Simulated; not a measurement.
**TaCuN2: equation of state with r2SCAN**

Crystal: TaCuN2.

```
CELL_PARAMETERS angstrom
1.56800 0.90529 5.81267
-1.56800 0.90529 5.81267
0.00000 -1.81057 5.81267
ATOMIC_POSITIONS crystal
Ta 0.50000 0.50000 0.50000
Cu 0.00000 0.00000 0.00000
N 0.88100 0.88100 0.88100
N 0.11900 0.11900 0.11900
```

| Quantity | Value |
| --- | --- |
| Program | unnamed code |
| Task | equation of state |
| Functional | r2SCAN |
| Potentials or basis | all-electron LAPW, scalar-relativistic |
| Basis error allowed | 0.002 eV/atom |
| k mesh | 10 × 10 × 10 |
| Occupations | fermi-dirac, width 0.05 eV |
| Spin | no spin polarisation |

```
Equilibrium volume                        : 13.48 Å³/atom (rough: see the caveat)
Bulk modulus at fixed shape and positions : 203 GPa (rough)
```

Energy against volume, from the lowest point:
| volume (Å³/atom) | energy (meV/atom) |
| --- | --- |
| 11.634 | 199.41 |
| 11.881 | 142.63 |
| 12.129 | 96.48 |
| 12.377 | 59.98 |
| 12.624 | 32.25 |
| 12.872 | 12.50 |
| 13.119 | 0.00 |

All runs of the series together: 6.6 min on 2 threads of Intel(R) Xeon(R) Platinum 8488C (Sapphire Rapids), on a shared host.

Caveat: the minimum lies near or beyond the end of the volumes run; the cell was scaled at fixed shape and fractional positions, which overstates the stiffness of a crystal with free parameters, most of all of layers and chains; the run has no spin polarisation. The run has no spin-orbit coupling, so splittings on Ta are missing.
